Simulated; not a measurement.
**WS2: the effect of functional**

The system is WS2, a slab with vacuum.

```
CELL_PARAMETERS angstrom
3.18295 0.00000 0.00000
-1.59148 2.75652 0.00000
0.00000 0.00000 28.53222
ATOMIC_POSITIONS crystal
W 0.66667 0.33333 0.43436
W 0.66667 0.33333 0.88553
W 0.00000 0.00000 0.65929
S 0.66667 0.33333 0.60463
S 0.00000 0.00000 0.37971
S 0.00000 0.00000 0.83085
S 0.66667 0.33333 0.71395
S 0.00000 0.00000 0.48903
S 0.00000 0.00000 0.94019
```

Alike in all runs:

```yaml
Program: an electronic-structure code
Task: band structure
Potentials_or_basis: all-electron LAPW, scalar-relativistic
Basis_error_allowed: 0.002 eV/atom
k_mesh: 10 × 10 × 1
Occupations: fermi-dirac, width 0.05 eV
Spin: no spin polarisation
```

```csv
functional,cutoff,gap on the mesh (eV),largest force (eV/Å)
LDA,260 eV (chosen from the basis error),1.40,0.40
PBEsol,259 eV (chosen from the basis error),?,?
r2SCAN,259 eV (chosen from the basis error),1.59,0.03
```

**Question.** What does the run with functional PBEsol give?

**Answer.** gap on the mesh 1.44 eV; largest force 0.12 eV/Å.

Caveats: spin-orbit coupling is left out, which moves the levels of the heavy elements.

A k mesh can miss the band edges.

Wall time of the runs with 9 atoms in the input: PBEsol band structure, 36 s; LDA band structure, 38 s; r2SCAN band structure, 38 s. They ran on 8 threads of Intel Xeon 6975P-C (Granite Rapids). Each time covers all that its run computed. The hosts were shared with other jobs. The program was a development build.
